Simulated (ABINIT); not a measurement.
The system is MgSe.

```
CELL_PARAMETERS angstrom
0.00000 2.72550 2.72550
2.72550 0.00000 2.72550
2.72550 2.72550 0.00000
ATOMIC_POSITIONS crystal
Se 0.50000 0.50000 0.50000
Mg 0.00000 0.00000 0.00000
```

Base run:

- Program: ABINIT 10.8.3 (patched build)
- Functional: PBE
- Potentials or basis: SG15 NC PBE v1.2
- Cutoff: 871 eV
- k mesh: 6 × 6 × 6
- Occupations: fixed
- Spin: no spin polarisation

Its results: band gap on the k mesh 1.79 eV, indirect (least direct gap 2.58 eV); pressure 1.9 GPa.

Problem. The run is repeated on the same cell with these changes: functional from PBE to PBE0. What comes out?

Solution. Band gap on the k mesh 3.30 eV, indirect (least direct gap 4.19 eV); pressure 0.7 GPa.

PBE0 gives the wider gap, since exact exchange removes part of the self-interaction.

Caveats: the potentials were made for another functional, which shifts forces and pressure (some runs).

A k mesh can miss the band edges.

Wall time of the runs with 2 atoms in the input: PBE single point, 2 s; PBE0 single point, 21 min. They ran on 8 MPI ranks of Arm Neoverse V2. Each time covers all that its run computed. The hosts were shared with other jobs, which can slow a run.
